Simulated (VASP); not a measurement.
Crystal: ZrO2.

```
CELL_PARAMETERS angstrom
5.26000 0.00000 0.00000
0.00000 5.06800 0.00000
0.00000 0.00000 5.07700
ATOMIC_POSITIONS crystal
Zr 0.53000 0.73300 0.25000
Zr 0.47000 0.26700 0.75000
Zr 0.03000 0.26700 0.25000
Zr 0.97000 0.73300 0.75000
O 0.72900 0.46300 0.50000
O 0.27100 0.53700 0.00000
O 0.22900 0.53700 0.50000
O 0.77100 0.46300 0.00000
O 0.86100 0.93200 0.39400
O 0.13900 0.06800 0.89400
O 0.36100 0.06800 0.39400
O 0.63900 0.93200 0.89400
```

Measurements of this composition are mostly on another form, of space group No. 14.

Base run:

```yaml
Program: VASP 6.6.1
Functional: PBEsol
Potentials_or_basis: VASP PAW PBE potentials, release 64 (Zr_sv, O)
Cutoff: 520 eV
k_mesh: 4 × 4 × 4
Occupations: fermi-dirac, width 0.05 eV
Spin: no spin polarisation
```

Its results: band gap on the k mesh 3.81 eV, indirect (least direct gap 3.94 eV); pressure -0.5 GPa; largest force 0.208 eV/Å.

Task: After a change of settings the same cell gave: band gap on the k mesh 3.91 eV, indirect (least direct gap 4.04 eV); pressure 13.7 GPa; largest force 0.262 eV/Å. Which change was it?
A. functional from PBEsol to revPBE
B. functional from PBEsol to RPBE
C. functional from PBEsol to LDA; potentials or basis from VASP PAW PBE potentials, release 64 (Zr_sv, O) to VASP PAW LDA potentials, release 64 (Zr_sv, O)
D. functional from PBEsol to BLYP

Result: D.

BLYP binds less tightly than PBEsol, so the same cell stands under more pressure.

Caveats: the PAW data sets were made with another functional, which shifts forces and pressure a little.

Runs at the PBE level aren't shown here.

Wall times with 12 atoms in the input: BLYP band structure, 15 min; RPBE band structure, 15 min; PBEsol band structure, 16 min; LDA band structure, 17 min; revPBE band structure, 18 min. They ran on one MPI rank of Intel Xeon Platinum 8488C (Sapphire Rapids). Launch command: `mpirun -np 1 vasp_std > vasp.out`. Each time covers all that its run computed. The hosts were shared with other jobs, which can slow a run.
